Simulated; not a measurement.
Crystal: SrSi3Au.

```
Au Sr Si
1.0
    -2.21381    2.21381    4.95485
     2.21381   -2.21381    4.95485
     2.21381    2.21381   -4.95485
Au Sr Si
1 1 3
Direct
  0.63324 0.63324 0.00000
  0.99907 0.99907 0.00000
  0.75583 0.25583 0.50000
  0.25583 0.75583 0.50000
  0.37854 0.37854 0.00000
```

The cell is a database's computed one.

| Quantity | Value |
| --- | --- |
| Program | unnamed code |
| Task | single point |
| Functional | PBEsol |
| Potentials or basis | built-in PAW |
| Cutoff | 420 eV (not typed: the program's choice for these potentials) |
| k mesh | 9 × 9 × 9 |
| Occupations | fermi-dirac, width 0.05 eV |
| Spin | no spin polarisation |

On this cell: pressure -2.0 GPa; largest force 0.175 eV/Å; band gap on the k mesh none (metal or under the smearing width).

The same run follows on a disturbed copy (atoms moved at random, drawn with an rms of 0.05 Å):

```
CELL_PARAMETERS angstrom
-2.21381 2.21381 4.95485
2.21381 -2.21381 4.95485
2.21381 2.21381 -4.95485
ATOMIC_POSITIONS crystal
Au 0.63765 0.64297 0.00914
Sr 0.99338 0.99825 0.98928
Si 0.75335 0.24429 0.49587
Si 0.25793 0.75278 0.49515
Si 0.37728 0.36761 0.98934
```

Question: What changes?

Answer: The energy (extrapolated to zero smearing) moves by +7.2 meV/atom; pressure -1.6 GPa; largest force 0.612 eV/Å; band gap on the k mesh none (metal or under the smearing width).

Forces in eV/Å, atoms in the order of the input:
```
Au  -0.518 -0.093 -0.313
Sr  -0.009  0.128 -0.155
Si   0.395 -0.059  0.396
Si  -0.080  0.021 -0.143
Si   0.212  0.003  0.215
```

Stress tensor (GPa, compression positive):
```
-0.74  0.01  0.82
 0.01 -2.15  0.00
 0.82  0.00 -1.79
```

Caveats: the PAW data sets come from PBE, with cores solved anew for the run's functional, which leaves a small shift of forces and pressure.

Time and hardware: of two timed runs behind this (PBEsol single point; inputs of 5 atoms), the shorter took 12 s of wall time and the longer 58 s, on one thread of Intel Xeon at 2.3 GHz. Launch command: `dft run input.yaml --threads 1 --pin off --max-ram 3584MiB --backend cpu --events-out ev --progress --plain --runs-dir out`. The hosts were shared, and the program was a development build.
